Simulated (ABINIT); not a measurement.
# SrNbO3 (Pm-3m) in ABINIT: equation of state with PBEsol

Aim: the equation of state of SrNbO3 with PBEsol.

Program: ABINIT 10.8.3 (patched build). These are calculated values, not measurements. Logs are shortened: lines on timing, memory, paths and dates and some standing lists are left out, and cuts for length are marked. The log counts tension as positive stress, the text compression.

### Step 1. Starting point

Symmetry: Pm-3m, No. 221, cubic system. The conventional cell has a = 4.070 Å, b = 4.070 Å, c = 4.070 Å, α = 90.00°, β = 90.00°, γ = 90.00°. Nb (site symmetry m-3m) has 6 O at 2.03 Å as nearest neighbours. Sr (site symmetry m-3m) has 12 O at 2.88 Å as nearest neighbours. O (site symmetry 4/mmm) is surrounded by 2 Nb at 2.03 Å.

The cell comes from a database or a generator and needn't be the stable form of this composition.

### Step 2. Equation of state, PBEsol

run.abi reads:

```
ndtset 7
getwfk -1
scalecart1 3*0.9795861087
scalecart2 3*0.9864848297
scalecart3 3*0.9932883884
scalecart4 3*1.0000000000
scalecart5 3*1.0066227096
scalecart6 3*1.0131594038
scalecart7 3*1.0196128224

pp_dirpath "./"
pseudos "Nb.GGA_PBE-JTH.xml, Sr.GGA_PBE-JTH.xml, O.GGA_PBE-JTH.xml"

acell 3*1.0
rprim
     7.6905990524     0.0000000000     0.0000000000
     0.0000000000     7.6905990524     0.0000000000
     0.0000000000     0.0000000000     7.6905990524
ntypat 3
znucl 41 38 8
natom 5
typat 1 2 3 3 3
xred
     0.0000000000     0.0000000000     0.0000000000
     0.5000000000     0.5000000000     0.5000000000
     0.5000000000     0.0000000000     0.0000000000
     0.0000000000     0.0000000000     0.5000000000
     0.0000000000     0.5000000000     0.0000000000

ecut 23.0
pawecutdg 45.0
pawxcdev 0

kptopt 1
ngkpt 7 7 7
nshiftk 1
shiftk 0.0 0.0 0.0

ixc -116133

nband 25
occopt 3
tsmear 0.00183747

nstep 100
tolvrs 1.0e-9

iomode 3
prtwf 1
prtden 0
prteig 0
prtebands 0
```

Potentials or basis: JTH PAW PBE v2.0.

On the command line:

```bash
abinit run.abi > log 2>&1
```

run.abo:

```text
.Version 10.8.3 of ABINIT
 DATASET    1 : space group Pm -3 m (#221); Bravais cP (primitive cubic)
================================================================================
 Values of the parameters that define the memory need for DATASET  1.
     intxc =       0    ionmov =       0      iscf =      17    lmnmax =      18
     lnmax =       6     mgfft =      36  mpssoang =       3    mqgrid =    3001
     natom =       5  nloc_mem =       2    nspden =       1   nspinor =       1
    nsppol =       1      nsym =      48    n1xccc =       1    ntypat =       3
    occopt =       3   xclevel =       2
       mpw =        2275          nfft =       46656          nkpt =          20
 PAW method is used; the additional fine FFT grid is defined by:
   mgfftf=        48    nfftf =    110592
================================================================================
================================================================================
[... 71 lines left out ...]
 DATASET    7 : space group Pm -3 m (#221); Bravais cP (primitive cubic)
================================================================================
 Values of the parameters that define the memory need for DATASET  7.
     intxc =       0    ionmov =       0      iscf =      17    lmnmax =      18
     lnmax =       6     mgfft =      36  mpssoang =       3    mqgrid =    3001
     natom =       5  nloc_mem =       2    nspden =       1   nspinor =       1
    nsppol =       1      nsym =      48    n1xccc =       1    ntypat =       3
    occopt =       3   xclevel =       2
       mpw =        2558          nfft =       46656          nkpt =          20
 PAW method is used; the additional fine FFT grid is defined by:
   mgfftf=        48    nfftf =    110592
================================================================================
================================================================================

--------------------------------------------------------------------------------
------------- Echo of variables that govern the present computation ------------
--------------------------------------------------------------------------------
 -outvars: echo values of preprocessed input variables --------
            acell      1.0000000000E+00  1.0000000000E+00  1.0000000000E+00 Bohr
              amu      9.29063800E+01  8.76200000E+01  1.59994000E+01
             ecut      2.30000000E+01 Hartree
           getwfk          -1
              ixc     -116133
           jdtset        1    2    3    4    5    6    7
         kptrlatt        7    0    0      0    7    0      0    0    7
          kptrlen1     5.27352280E+01
          kptrlen2     5.31066151E+01
          kptrlen3     5.34728792E+01
          kptrlen4     5.38341934E+01
          kptrlen5     5.41907216E+01
          kptrlen6     5.45426193E+01
          kptrlen7     5.48900338E+01
            natom           5
            nband          25
           ndtset           7
            ngfft          36      36      36
          ngfftdg          48      48      48
[... 173 lines left out ...]
 Pseudopotential format is: paw10
 basis_size (lnmax)=  6 (lmn_size= 18), orbitals=   0   0   1   1   2   2
 Spheres core radius: rc_sph= 2.20669967
 Shapefunction is SIN type: shapef(r)=[sin(pi*r/rshp)/(pi*r/rshp)]**2
 Radius for shape functions =  1.70850426
 Compensation charge density is not taken into account in XC energy/potential

- pspini: atom type   3  psp file is ./O.GGA_PBE-JTH.xml
 Pseudopotential format is: paw10
 basis_size (lnmax)=  4 (lmn_size=  8), orbitals=   0   0   1   1
 Spheres core radius: rc_sph= 1.41465230
 Shapefunction is SIN type: shapef(r)=[sin(pi*r/rshp)/(pi*r/rshp)]**2
 Radius for shape functions =  1.20231231
 Compensation charge density is not taken into account in XC energy/potential

   2.16294455E+03                                ecore*ucvol(ha*bohr**3)
--------------------------------------------------------------------------------

================================================================================

--- !BeginCycle
iteration_state: {dtset: 1, }
solver: {iscf: 17, nstep: 100, nline: 4, wfoptalg: 10, }
tolerances: {tolvrs: 1.00E-09, }
...
[... 1417 lines left out ...]
-Cartesian components of stress tensor (GPa)         [Pressure= -1.5179E+01 GPa]
- sigma(1 1)=  1.51785790E+01  sigma(3 2)=  0.00000000E+00
- sigma(2 2)=  1.51785790E+01  sigma(3 1)=  0.00000000E+00
- sigma(3 3)=  1.51785790E+01  sigma(2 1)=  0.00000000E+00

== END DATASET(S) ==============================================================
================================================================================

 -outvars: echo values of variables after computation  --------
            acell      1.0000000000E+00  1.0000000000E+00  1.0000000000E+00 Bohr
           etotal1    -1.3714571135E+02
           etotal2    -1.3714638688E+02
           etotal3    -1.3714583453E+02
           etotal4    -1.3714419001E+02
           etotal5    -1.3714157705E+02
           etotal6    -1.3713809331E+02
           etotal7    -1.3713383660E+02
            fcart1    -0.0000000000E+00 -0.0000000000E+00 -0.0000000000E+00
                      -0.0000000000E+00 -0.0000000000E+00 -0.0000000000E+00
                      -0.0000000000E+00 -0.0000000000E+00 -0.0000000000E+00
                      -0.0000000000E+00 -0.0000000000E+00 -0.0000000000E+00
                      -0.0000000000E+00 -0.0000000000E+00 -0.0000000000E+00
            fcart2    -0.0000000000E+00 -0.0000000000E+00 -0.0000000000E+00
                      -0.0000000000E+00 -0.0000000000E+00 -0.0000000000E+00
                      -0.0000000000E+00 -0.0000000000E+00 -0.0000000000E+00
                      -0.0000000000E+00 -0.0000000000E+00 -0.0000000000E+00
                      -0.0000000000E+00 -0.0000000000E+00 -0.0000000000E+00
[... 80 lines left out ...]
           xangst5     0.0000000000E+00  0.0000000000E+00  0.0000000000E+00
                       2.0483210637E+00  2.0483210637E+00  2.0483210637E+00
                       2.0483210637E+00  0.0000000000E+00  0.0000000000E+00
                       0.0000000000E+00  0.0000000000E+00  2.0483210637E+00
                       0.0000000000E+00  2.0483210637E+00  0.0000000000E+00
           xangst6     0.0000000000E+00  0.0000000000E+00  0.0000000000E+00
                       2.0616222224E+00  2.0616222224E+00  2.0616222224E+00
                       2.0616222224E+00  0.0000000000E+00  0.0000000000E+00
                       0.0000000000E+00  0.0000000000E+00  2.0616222224E+00
                       0.0000000000E+00  2.0616222224E+00  0.0000000000E+00
           xangst7     0.0000000000E+00  0.0000000000E+00  0.0000000000E+00
                       2.0747539282E+00  2.0747539282E+00  2.0747539282E+00
                       2.0747539282E+00  0.0000000000E+00  0.0000000000E+00
                       0.0000000000E+00  0.0000000000E+00  2.0747539282E+00
                       0.0000000000E+00  2.0747539282E+00  0.0000000000E+00
             xred      0.0000000000E+00  0.0000000000E+00  0.0000000000E+00
                       5.0000000000E-01  5.0000000000E-01  5.0000000000E-01
                       5.0000000000E-01  0.0000000000E+00  0.0000000000E+00
                       0.0000000000E+00  0.0000000000E+00  5.0000000000E-01
                       0.0000000000E+00  5.0000000000E-01  0.0000000000E+00
 Calculation completed.
```

It took 6.8 min on 1 thread of Arm Neoverse V1, shared host; peak memory 0.18 GiB.

Results:

| Property | Result |
| --- | --- |
| Equilibrium volume | 12.95 Å³/atom |
| Bulk modulus | 189 GPa |
| Pressure derivative of the bulk modulus | 4.5 |

Energy against volume, from the lowest point:
```
volume (Å³/atom)  energy (meV/atom)
          12.672               3.68
          12.942               0.00
          13.211               3.01
          13.481              11.96
          13.750              26.18
          14.020              45.14
          14.290              68.30
```

Caveat: pressures at fixed basis lie under the slope of the energies; the PAW data sets were made with another functional, which shifts forces and pressure a little.

### Step 3. For comparison

An earlier run on the cell as given: functional PBEsol; potentials or basis PseudoDojo NC SR PBEsol v0.4.1 standard; cutoff 1143 eV; k mesh 7 × 7 × 7; occupations fermi-dirac, width 0.05 eV; no spin polarisation.

- Pressure: -7.0 GPa
- Band gap on the k mesh: none (metal or under the smearing width)
- Valence electrons inside the program's atomic spheres: Nb 9.36; Sr 6.74; O 6.26
